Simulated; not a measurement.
Energy ranking of Ca₃Pd structures

All numbers below come from DFT PBE, scalar-relativistic, plane waves, PAW. Settings: cutoff 420 eV, Γ-centred meshes no coarser than 0.19 Å⁻¹ for metals and 0.3 Å⁻¹ for insulators (2π included), Gaussian smearing.

All energies are static (0 K, no zero-point motion). The comparison covers the computed candidates alone. For metals, differences of a few meV/atom aren't resolved. No run is spin-polarised.

```
#                    started from       space group  atoms  V (Å³/atom)  ΔE (meV/atom)  gap on mesh (eV)
1                   database cell     Pnma (No. 62)     16         31.5              0              0.00
2  sites of a reported LaBr3 cell  P6_3/m (No. 176)      8         32.3             47              0.00
3               Cu3Au (L1_2) type   Pm-3m (No. 221)      4         29.2            264              0.00
4              TiAl3 (D0_22) type  I4/mmm (No. 139)      4         29.5            303              0.00
5           anti-BiF3 (D0_3) type   Fm-3m (No. 225)      4         29.0            324              0.00
```

The lowest structure: Space group Pnma (No. 62), orthorhombic, a = 7.774 Å, b = 9.754 Å, c = 6.654 Å. Ca on Wyckoff site d (8 atoms of the primitive cell) has 2 Pd at 3.01–3.09 Å and 1 Pd at 3.40 Å (next Ca at 3.60 Å); Ca on Wyckoff site c (4 atoms of the primitive cell) is coordinated by 2 Pd at 2.91–2.98 Å; around Pd lie 6 Ca at 2.91–3.09 Å and 2 Ca at 3.40 Å. Its energy against the elements is -0.44 eV/atom. The zero of energy is the lowest elemental structures computed at the same level; no fitted shifts are applied.

Space group Pnma (No. 62). a = 7.774 Å, b = 9.754 Å, c = 6.654 Å, α = 90.00°, β = 90.00°, γ = 90.00°
```json
{"atom": "Ca", "site": "8d", "symmetry": "1", "x": "0.6713", "y": "0.0656", "z": "0.3375"}
{"atom": "Ca", "site": "4c", "symmetry": ".m.", "x": "0.5403", "y": "0.2500", "z": "0.8581"}
{"atom": "Pd", "site": "4c", "symmetry": ".m.", "x": "0.8775", "y": "0.2500", "z": "0.0477"}
```

The second: Space group P6_3/m (No. 176), hexagonal, a = 8.210 Å, c = 4.421 Å. Ca has 3 Pd at 3.08–3.26 Å and 8 Ca at 3.58–3.71 Å; Pd has 9 Ca at 3.08–3.26 Å.

Q: Which structure would take over first under pressure, if all were incompressible?

A: Number 3, Pm-3m (No. 221), has the least ΔE/ΔV: 264 meV/atom over 31.53 − 29.18 Å³/atom, about 18 GPa. This crude estimate ignores compression.

Cost: 10 of the runs behind this needed 4 s to 14 min of wall time each (median 18 s), on 1 to 2 threads of various Arm Neoverse and Intel Xeon processors (where recorded). Launch command of the longest: `dft run input.yaml --threads 1 --pin off --max-ram 2560MiB --backend cpu --events-out ev --progress --plain --runs-dir out`. Some hosts were shared with other jobs. The program was a development build.
